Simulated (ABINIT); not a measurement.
# CuO (Tenorite) (Cc) in ABINIT: reference runs, part 2 of 2

ABINIT 10.8.3 (patched build).

### 3 Single point, PBE (atoms moved at random, drawn with an rms of 0.05 Å)

File run.abi:

```
# Pseudopotentials
pp_dirpath "./"
pseudos "Cu.GGA_PBE-JTH.xml, O.GGA_PBE-JTH.xml"

# Structure
acell 3*1.0 Angstrom
rprim
     2.3446500000    -1.7134000000     0.0000000000
     2.3446500000     1.7134000000     0.0000000000
    -0.8605543552     0.0000000000     5.0594363927
ntypat 2
znucl 29 8
natom 4
typat 1 1 2 2
xred
     0.5057020000    -0.0099960000     0.4952360000
     0.0115430000     0.5010150000    -0.0027230000
     0.4001180000     0.5775250000     0.7609880000
     0.5763470000     0.4140770000     0.2581400000
chkprim 0
chksymtnons 0
tolsym 1.0e-6

# Plane-wave basis
ecut 26.0
pawecutdg 48.0
pawxcdev 0

# k points
kptopt 1
ngkpt 10 10 5
nshiftk 1
shiftk 0.0 0.0 0.0

# Exchange and correlation
ixc 11

# Bands and occupations
nband 30
occopt 3
tsmear 0.05 eV

# SCF cycle
nstep 100
tolvrs 1.0e-9

# Output
iomode 3
prtwf 0
prtden 0
prteig 0
prtebands 0
enunit 1
```

Potentials or basis: JTH PAW PBE v2.0.

Command:

```bash
> mpirun --bind-to none -np 4 abinit run.abi > log 2>&1
```

run.abo:

```text
.Version 10.8.3 of ABINIT
 Symmetries : space group P1 (#  1); Bravais aP (primitive triclinic)
================================================================================
 Values of the parameters that define the memory need of the present run
     intxc =       0    ionmov =       0      iscf =      17    lmnmax =      18
     lnmax =       6     mgfft =      48  mpssoang =       3    mqgrid =    3001
     natom =       4  nloc_mem =       2    nspden =       1   nspinor =       1
    nsppol =       1      nsym =       1    n1xccc =       1    ntypat =       2
    occopt =       3   xclevel =       2
       mpw =        1751          nfft =       34992          nkpt =         252
Pmy_natom=         1
 PAW method is used; the additional fine FFT grid is defined by:
   mgfftf=        64    nfftf =     82944
================================================================================
================================================================================

[... 285 lines left out ...]

 -outvars: echo values of variables after computation  --------
            acell      1.8897261259E+00  1.8897261259E+00  1.8897261259E+00 Bohr
           etotal     -4.2814426749E+02
            fcart     -4.1721789416E-03  4.5139457614E-03  1.7318650804E-02
                      -2.2210386685E-02  1.0333098700E-02  1.6084878993E-02
                       1.8016717621E-02 -1.4628408054E-02 -2.0837325116E-02
                       8.3658480060E-03 -2.1863640743E-04 -1.2566204681E-02
            rprim      2.3446500000E+00 -1.7134000000E+00  0.0000000000E+00
                       2.3446500000E+00  1.7134000000E+00  0.0000000000E+00
                      -8.6055435520E-01  0.0000000000E+00  5.0594363927E+00
           strten     -2.3332340129E-04 -2.2291810239E-04 -1.9259797071E-04
                      -2.6151652177E-05  9.6459511582E-05  6.7505083570E-07
           xangst      7.3607957625E-01 -8.8359695320E-01  2.5056150414E+00
                       1.2041124042E+00  8.3866132480E-01 -1.3776845297E-02
                       1.6373591223E+00  3.0396915380E-01  3.8501703816E+00
                       2.1000541303E+00 -2.7803341800E-01  1.3060429104E+00
             xred      5.0570200000E-01 -9.9960000000E-03  4.9523600000E-01
                       1.1543000000E-02  5.0101500000E-01 -2.7230000000E-03
                       4.0011800000E-01  5.7752500000E-01  7.6098800000E-01
                       5.7634700000E-01  4.1407700000E-01  2.5814000000E-01
 Calculation completed.
```

Hardware: 4 MPI ranks of Arm Neoverse V1, shared host.

What came out:

* Free energy: -11650.3990 eV
* Pressure: 6.4 GPa
* Largest force: 1.604 eV/Å
* Band gap on the k mesh: none (metal or under the smearing width)
* Valence electrons inside the program's atomic spheres: Cu 17.31, 17.32; O 4.51

Forces in eV/Å, atoms in the order of the input:
```
Cu  -0.215  0.232  0.891
Cu  -1.142  0.531  0.827
O    0.926 -0.752 -1.071
O    0.430 -0.011 -0.646
```

Levels at points of the mesh, in eV from the Fermi level:
```
           k point  band 23  band 24  band 25  band 26  band 27  band 28
(0.00, 0.00, 0.00)    -2.06    -1.63     0.21     0.92     1.68     6.00
(0.50, 0.00, 0.00)    -1.48    -1.38     0.00     0.27     4.90     6.28
(0.00, 0.50, 0.00)    -1.48    -1.35    -0.11     0.36     4.86     6.27
(0.50, 0.50, 0.00)    -1.67    -1.21    -0.65     1.02     3.36     6.94
```

Caveat: the run has no spin polarisation; semilocal functionals often make such compounds metallic where correlation or magnetic order opens a gap, which also shifts bond lengths.

### 4 Equation of state, PBE

File run.abi:

```
ndtset 7
scalecart1 3*0.9795861087
scalecart2 3*0.9864848297
scalecart3 3*0.9932883884
scalecart4 3*1.0000000000
scalecart5 3*1.0066227096
scalecart6 3*1.0131594038
scalecart7 3*1.0196128224

pp_dirpath "./"
pseudos "Cu.GGA_PBE-JTH.xml, O.GGA_PBE-JTH.xml"

acell 5.4877344662 5.4877344662 9.6982634442
rprim
     0.8073908068    -0.5900170210     0.0000000000
     0.8073908068     0.5900170210     0.0000000000
    -0.1676807457     0.0000000000     0.9858413501
ntypat 2
znucl 29 8
natom 4
typat 1 1 2 2
xred
     0.4968000000     0.0032000000     0.5000000000
     0.0032000000     0.4968000000     0.0000000000
     0.4056000000     0.5714000000     0.7537000000
     0.5714000000     0.4056000000     0.2537000000
chkprim 0
chksymtnons 0
tolsym 1.0e-6

ecut 707.496042 eV
pawecutdg 48.0
pawxcdev 0

kptopt 1
ngkpt 10 10 5
nshiftk 1
shiftk 0.0 0.0 0.0

ixc 11

nband 30
occopt 3
tsmear 0.00183747

nstep 100
tolvrs 1.0e-9

iomode 3
prtwf 0
prtden 0
prteig 0
prtebands 0
```

Potentials or basis: JTH PAW PBE v2.0.

Command:

```bash
> mpirun --bind-to none -np 4 abinit run.abi > log 2>&1
```

run.abo:

```text
.Version 10.8.3 of ABINIT
 DATASET    1 : space group Cc (#  9); Bravais mC (1-face-center monocl.)
================================================================================
 Values of the parameters that define the memory need for DATASET  1.
     intxc =       0    ionmov =       0      iscf =      17    lmnmax =      18
     lnmax =       6     mgfft =      45  mpssoang =       3    mqgrid =    3001
     natom =       4  nloc_mem =       2    nspden =       1   nspinor =       1
    nsppol =       1      nsym =       2    n1xccc =       1    ntypat =       2
    occopt =       3   xclevel =       2
       mpw =        1651          nfft =       32805          nkpt =         141
Pmy_natom=         1
 PAW method is used; the additional fine FFT grid is defined by:
   mgfftf=        60    nfftf =     77760
================================================================================
================================================================================
[... 1794 lines left out ...]
                      -1.3358452490E-02  7.6223159355E-03  5.2620815394E-03
[... 66 lines left out ...]
                       1.1723249992E+00  8.4573423939E-01  0.0000000000E+00
                       1.6421232316E+00  2.8408171979E-01  3.8132972067E+00
                       2.0724004088E+00 -2.8408171979E-01  1.2835790120E+00
           xangst5     7.4696218924E-01 -8.5133529165E-01  2.5464717837E+00
                       1.1800889672E+00  8.5133529165E-01  0.0000000000E+00
                       1.6529985368E+00  2.8596311053E-01  3.8385515667E+00
                       2.0861253148E+00 -2.8596311053E-01  1.2920797830E+00
           xangst6     7.5181272894E-01 -8.5686359775E-01  2.5630077779E+00
                       1.1877520973E+00  8.5686359775E-01  0.0000000000E+00
                       1.6637325942E+00  2.8782006586E-01  3.8634779245E+00
                       2.0996719626E+00 -2.8782006586E-01  1.3004701465E+00
           xangst7     7.5660147416E-01 -8.6232147482E-01  2.5793331084E+00
                       1.1953176012E+00  8.6232147482E-01  0.0000000000E+00
                       1.6743299028E+00  2.8965336411E-01  3.8880867276E+00
                       2.1130460299E+00 -2.8965336411E-01  1.3087536192E+00
             xred      4.9680000000E-01  3.2000000000E-03  5.0000000000E-01
                       3.2000000000E-03  4.9680000000E-01  0.0000000000E+00
                       4.0560000000E-01  5.7140000000E-01  7.5370000000E-01
                       5.7140000000E-01  4.0560000000E-01  2.5370000000E-01
 Calculation completed.
```

Results:

| Item | Value |
| --- | --- |
| Equilibrium volume | 10.52 Å³/atom |
| Bulk modulus at fixed shape and positions | 161 GPa |
| Pressure derivative of the bulk modulus | 4.7 |

Energy against volume, from the lowest point:
```
volume (Å³/atom)  energy (meV/atom)
           9.553              53.29
           9.756              31.82
           9.959              16.37
          10.163               6.29
          10.366               1.00
          10.569               0.00
          10.772               2.85
```

Caveat: pressures at fixed basis lie under the slope of the energies; the cell was scaled at fixed shape and fractional positions, which overstates the stiffness of a crystal with free parameters, most of all of layers and chains; the run has no spin polarisation.

### 5 The runs side by side

```csv
task,cell,gap on the mesh (eV),pressure (GPa),largest force (eV/Å)
single point,as given,none,5.5,0.77
single point,"atoms moved at random, drawn with an rms of 0.05 Å",none,6.4,1.60
equation of state,as given,-,-,-
```

Alike in all rows: level PBE; potentials or basis JTH PAW PBE v2.0; no spin polarisation; k mesh 10 × 10 × 5; cutoff (eV) 707; smearing fermi-dirac 0.05 eV.

Caveats: the run has no spin polarisation; semilocal functionals often make such compounds metallic where correlation or magnetic order opens a gap, which also shifts bond lengths (some runs); pressures at fixed basis lie under the slope of the energies (some runs); the cell was scaled at fixed shape and fractional positions, which overstates the stiffness of a crystal with free parameters, most of all of layers and chains (some runs).

Absolute energies hang on the potentials; compare differences alone.
